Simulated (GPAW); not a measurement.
Write an ASE script for GPAW 26.7.0 that does the following.

```yaml
Task: electron localisation function
Functional: PBE
Potentials_or_basis: GPAW PAW data sets (gpaw-data 1.2.1)
Cutoff: 680 eV
Basis: pw
k_mesh: 3 × 3 × 4
Occupations: fermi-dirac, width 0.01 eV
Spin: no spin polarisation
Maxiter: 150
```

The structure of ZrO2 lies in POSCAR:

```
ZrO2
1.0
    4.8677074977      0.0000000000      0.0000000000
    0.0000000000      4.8677074977      0.0000000000
    0.0000000000      0.0000000000      3.2587998175
Zr O
2 4
Direct
    0.5000000000      0.5000000000      0.5000000000
    0.0000000000      0.0000000000      0.0000000000
    0.3055973300      0.6944026700      0.0000000000
    0.8055973300      0.8055973300      0.5000000000
    0.1944026700      0.1944026700      0.5000000000
    0.6944026700      0.3055973300      0.0000000000
```

Measurements of this composition are mostly on another form, of space group No. 14.

These files were run (other wordings do the same):

run.py

```python
from ase.dft.bandgap import bandgap
from ase.io import read, write
from ase.units import Bohr, GPa
from gpaw import GPAW, PW
from gpaw.elf import elf_from_dft_calculation

atoms = read('POSCAR')

calc = GPAW(mode=PW(680),
            xc='PBE',
            kpts={'size': (3, 3, 4), 'gamma': True},
            occupations={'name': 'fermi-dirac', 'width': 0.01},
            nbands=43,
            convergence={'density': 1e-05, 'energy': 1e-05},
            maxiter=150,
            txt='gpaw.txt')
atoms.calc = calc
energy = atoms.get_potential_energy()
forces = atoms.get_forces()
stress = atoms.get_stress()
calc.write('gs.gpw')
write('result.traj', atoms)
print(f'Energy: {energy:.6f} eV')
print('Forces (eV/A):')
print(forces.round(4))
print('Stress (GPa):', (stress / GPa).round(3))
print('Fermi level:', round(calc.get_fermi_level(), 4), 'eV')
print(f'Gap: {bandgap(calc)[0]:.4f} eV, direct: {bandgap(calc, direct=True)[0]:.4f} eV')

# fields on the real-space grid
write('density.cube', atoms, data=calc.get_pseudo_density() * Bohr**3)
write('potential.cube', atoms, data=calc.get_electrostatic_potential())
write('elf.cube', atoms, data=elf_from_dft_calculation(calc).data)
```

Potentials or basis: GPAW PAW data sets (gpaw-data 1.2.1), pw.

Command:

```sh
$ OMP_NUM_THREADS=1 python run.py
```

Results of the run:

```yaml
Pressure: 0.1 GPa
Largest_force: 0.029 eV/Å
Band_gap_on_the_k_mesh: 3.61 eV, direct
```

Caveat: the k mesh is coarse (spacing up to 0.48 Å⁻¹), so the values aren't converged; the cutoff is short for stress and forces, so pressures can be off by a GPa or more; an odd mesh through Γ misses points on the zone boundary, where band edges often lie.

It took 34 s on 1 thread of Arm Neoverse V1, on a shared host, peak memory 0.2 GiB.
